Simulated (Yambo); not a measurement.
# K2S in Yambo: convergence with bands in self energy

K2S:

```
K S
1.0
     0.00000    3.70694    3.70694
     3.70694    0.00000    3.70694
     3.70694    3.70694    0.00000
K S
2 1
Direct
  0.25000 0.25000 0.25000
  0.75000 0.75000 0.75000
  0.00000 0.00000 0.00000
```

The cell is a database's computed one.

| Item | Value |
| --- | --- |
| Program | Yambo 5.3.0 |
| Task | G0W0 quasiparticle levels |
| Functional | LDA |
| Potentials or basis | PseudoDojo 0.4.1 SR LDA standard |
| Cutoff | 980 eV |
| Density cutoff | 3918 eV |
| k mesh | 4 × 4 × 4 |
| Occupations | fixed |
| Spin | no spin polarisation |
| k mesh of the self-consistent run | 6 × 6 × 6 |
| Form of the LDA | PW92 |
| Random integration of the Coulomb term | yes |
| Direction of the field or of q to 0 | x + y + z |
| Broadening | 0.1 eV |
| States corrected | Γ and the k points of the band edges |
| Frequency dependence of W | plasmon pole |
| Terminator of the band sum in the self-energy | none |
| Quasiparticle equation | linearised (Newton) |
| Imaginary frequency of the plasmon-pole fit | 27.2114 eV |
| Bands in the response | 132 |
| Bands in the self-energy | 32 |
| Cutoff of the response matrix | 5 Ry |
| Cutoff of exchange and Vxc | 72 Ry |
| Bands corrected (first, last) | [12, 14] |

These are the settings of the first run; the series varies bands in self energy, with any setting tied to it.

```csv
bands in self energy,quasiparticle gap at the points computed (eV)
32,3.617
52,3.830
92,3.941
132,3.990
```

Against the tightest run, the quasiparticle gap at the points computed stays within 0.05 eV from 92 on. The tightest run that finished is the yardstick and may itself not be fully converged.

Caveat, for the tightest run too: this version prints the column dSc/dw multiplied by 27.2.

Run times: 4 timed runs behind this (inputs of 3 atoms) took 22 to 66 s of wall time each, on one thread of Arm Neoverse V2. The hosts were shared with other jobs. The ground-state runs before Yambo's aren't counted.
